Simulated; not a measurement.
**Structure search: one GaFe3 candidate**

Theory: DFT PBE, scalar-relativistic, plane waves, PAW. Cutoff 420 eV, Gaussian smearing, Γ-centred meshes. Cell and atoms relax first on a coarse mesh and then on a finer one. In between, the cell is made exact in the group found at 0.06 Å. In metals the finer mesh still leaves noise of several meV/atom or more. The steps can't lower the symmetry of their start. Collinear spin, starting moments Fe 4.0 (×3) μB.

A trial structure of GaFe3 was built thus: random cell by space group and Wyckoff sites (P6/mmm, No. 191). Its size is a rough estimate.

```
CELL_PARAMETERS angstrom
4.00594 0.00000 0.00000
-2.00297 3.46925 0.00000
0.00000 0.00000 4.19925
ATOMIC_POSITIONS crystal
Ga 0.00000 0.00000 0.50000
Fe 0.50000 0.00000 0.00000
Fe 0.00000 0.50000 0.00000
Fe 0.50000 0.50000 0.00000
```

The zero of energy is the elements' standard structures at the same level; no fitted shifts are applied.

Question: Where does the relaxation end?

Answer: The symmetry stays P6/mmm (No. 191). The volume per atom shrinks by 12.2 %, from 14.6 to 12.8 Å³. The shortest distance goes from 2.00 Å (Fe–Fe) to 2.44 Å (Fe–Fe). The ratio c/a of the conventional cell changes by a factor of 0.49. The energy falls by about 1.4 eV/atom (the start's value is from the coarse mesh). Conventional cell: a = 4.879 Å, c = 2.486 Å. Around Ga lie 2 Ga at 2.49 Å and 12 Fe at 2.74 Å; Fe is surrounded by 6 Fe at 2.44–2.49 Å and 4 Ga at 2.74 Å.

```cif
data_structure
_symmetry_space_group_name_H-M 'P6/mmm'
_symmetry_Int_Tables_number 191
_cell_length_a 4.8786
_cell_length_b 4.8786
_cell_length_c 2.4860
_cell_angle_alpha 90.000
_cell_angle_beta 90.000
_cell_angle_gamma 120.000
_cell_volume 51.24
loop_
_atom_site_label
_atom_site_type_symbol
_atom_site_symmetry_multiplicity
_atom_site_Wyckoff_symbol
_atom_site_fract_x
_atom_site_fract_y
_atom_site_fract_z
_atom_site_occupancy
Ga1 Ga 1 b 0.00000 0.00000 0.50000 1
Fe1 Fe 3 f 0.50000 0.00000 0.00000 1
```

Question: How does it come out in energy, and is it a metal?

Answer: The energy over the elements is +0.14 eV/atom, the gap on the 12×12×18 mesh of the 4-atom cell is 0 eV (a metal) and the net moment per atom is 1.83 μB. The moment by site is Fe 2.4 (×3) μB.

The separate elements lie lower, so it is unstable against them.

The last run used collinear spin and Gaussian smearing of 0.10 eV. The magnetic state reached may not be the lowest. A structure relaxed within its symmetry needn't be a true minimum. In all, the 4 runs took 7.4 min on 1 thread of Arm Neoverse V2, on a shared host. Another cell of GaFe3 relaxed alike, in Pm-3m (a cell as deposited in COD), lies 266 meV/atom lower, so this cell isn't the stable form at this level. Site moments count only spheres around the atoms; the net moment includes the space between them.
